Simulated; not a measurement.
## Band alignment of van der Waals layers

Plane-wave DFT, PBE (D3 dispersion in the geometry where needed), scalar-relativistic PAW potentials, cutoff 420 eV, no spin-orbit coupling; no spin polarisation. Each layer was relaxed alone in vacuum; layers built from a prototype may never have been made or may have a lower form. Levels count down from the vacuum level.

```csv
layer,valence top (eV),conduction bottom (eV)
InSe (P-6m2 as a slab),5.99,4.36
"Zr₂CO₂ (P-3m1 as a slab, built from a prototype)",5.38,4.43
ZrS₂ (P-3m1 as a slab),6.40,5.30
PtSe₂ (P-3m1 as a slab),5.65,4.29
```

Task: Line the vacuum levels up. What type is each pair, where do electrons and holes collect, and what gap is left across the pair?

Result:
| pair | type | electrons | holes | highest valence top to lowest conduction bottom (eV) |
| --- | --- | --- | --- | --- |
| InSe / Zr₂CO₂ | I (straddling), close call | Zr₂CO₂ | Zr₂CO₂ | 0.95 |
| InSe / ZrS₂ | II (staggered) | ZrS₂ | InSe | 0.69 |
| InSe / PtSe₂ | II (staggered), close call | InSe | PtSe₂ | 1.29 |
| Zr₂CO₂ / ZrS₂ | II (staggered), close call | ZrS₂ | Zr₂CO₂ | 0.08 |
| Zr₂CO₂ / PtSe₂ | I (straddling) | Zr₂CO₂ | Zr₂CO₂ | 0.95 |
| ZrS₂ / PtSe₂ | II (staggered) | ZrS₂ | PtSe₂ | 0.35 |

Electrons fall to the conduction band that lies deepest under vacuum, holes rise to the shallowest valence band. Type II parts the carriers (detectors, tunnel transistors once the gap left is small), type I gathers them (emitters), and in type III charge moves over until a dipole builds up, so the rule fails there. It holds best for weak coupling; no stack was computed, and quasiparticle corrections widen the gap of a free layer by about 1 eV or more. A close call has an offset or a gap across the pair under 0.1 eV in size, or puts a carrier in the layer whose edges move out most (as a rule the one with the wider gap) by a margin that the corrections can undo; such pairs can change type.

Spin-orbit coupling, left out, can lift the valence top by a tenth of an eV or more in selenides, tellurides and layers of other heavy elements.

Cost: about 5.2 core-minutes for the runs cited, on Intel Xeon 6975P-C (Granite Rapids), Arm Neoverse V2 (shared hosts).